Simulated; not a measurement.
# Bi2TeSe2: a single-point run

The task is a single-point run on Bi2TeSe2. The structure is shown as the input types it.

Method: density functional or hybrid calculation with the settings of its input, plane waves (as first typed).

1 further run of the same task is left out (it didn't finish).

### Step 1. Starting point

Symmetry: R3m, No. 160, trigonal system. Conventional cell: a = 4.223 Å, b = 4.223 Å, c = 29.951 Å, α = 90.00°, β = 90.00°, γ = 120.00°. Bi (site symmetry 3m) is surrounded by 3 Te at 3.02 Å and 3 Se at 3.10 Å. Bi (site symmetry 3m) has 6 Se at 2.88 to 3.07 Å as nearest neighbours. Te (site symmetry 3m) is surrounded by 3 Bi at 3.02 Å. Se (site symmetry 3m) is surrounded by 6 Bi at 3.07 to 3.10 Å. Se (site symmetry 3m) is surrounded by 3 Bi at 2.88 Å.

Structure file:

```
Bi Te Se
1.0
     2.11147    1.21906    9.98368
    -2.11147    1.21906    9.98368
     0.00000   -2.43812    9.98368
Bi Te Se
2 1 2
Direct
  0.60510 0.60510 0.60510
  0.39802 0.39802 0.39802
  0.21211 0.21211 0.21211
  0.00253 0.00253 0.00253
  0.78225 0.78225 0.78225
```

### Step 2. The calculation

The input, input.yaml:

```yaml
crystal:
  lattice:
    - [2.1114747239, 1.2190605002, 9.9836791116]
    - [-2.1114747239, 1.2190605002, 9.9836791116]
    - [0.0, -2.4381210005, 9.9836791116]
  atoms:
    - { symbol: Bi, position: [0.6050950925, 0.6050950925, 0.6050950925] }
    - { symbol: Bi, position: [0.3980178348, 0.3980178348, 0.3980178348] }
    - { symbol: Te, position: [0.2121060463, 0.2121060463, 0.2121060463] }
    - { symbol: Se, position: [0.0025336734, 0.0025336734, 0.0025336734] }
    - { symbol: Se, position: [0.782247363, 0.782247363, 0.782247363] }
kpoints:
  mp_grid: { grid: [6, 6, 6] }
hamiltonian:
  xc: pbesol
scf:
  occupations: { method: fixed }
  n_extra_bands: 5
  max_iter: 59
output:
  forces: true
  stress: true
  eigenvalues: true
basis:
  ecutwfc: 80
```

On the command line:

```sh
$ dft run input.yaml --threads 4 --pin off --max-ram 4608MiB --backend cpu --events-out ev --progress --plain --runs-dir out
```

What happens when this is run?

The run converged and reported no error, with warnings (band overlap at count, cutoff below recommended, metallic iterate). It gives a largest force of 19.2 eV/Å, which is large; a structure far from rest gives such values too, whatever the setting.

Look at the input: basis.ecutwfc is 80. With so few plane waves the basis is incomplete by a wide margin. The potentials' recommended cutoff is 420 eV.

Run again and compare: delete basis.ecutwfc (the default then holds).

Time and hardware: of two timed runs behind this (inputs of 5 atoms), the shorter needed 4.3 s of wall time and the longer 15 s, on 4 threads of Intel Xeon at 2.5 GHz (Skylake/Cascade Lake). Among them: PBEsol single point, 15 s. The hosts were shared, and the program was a development build.
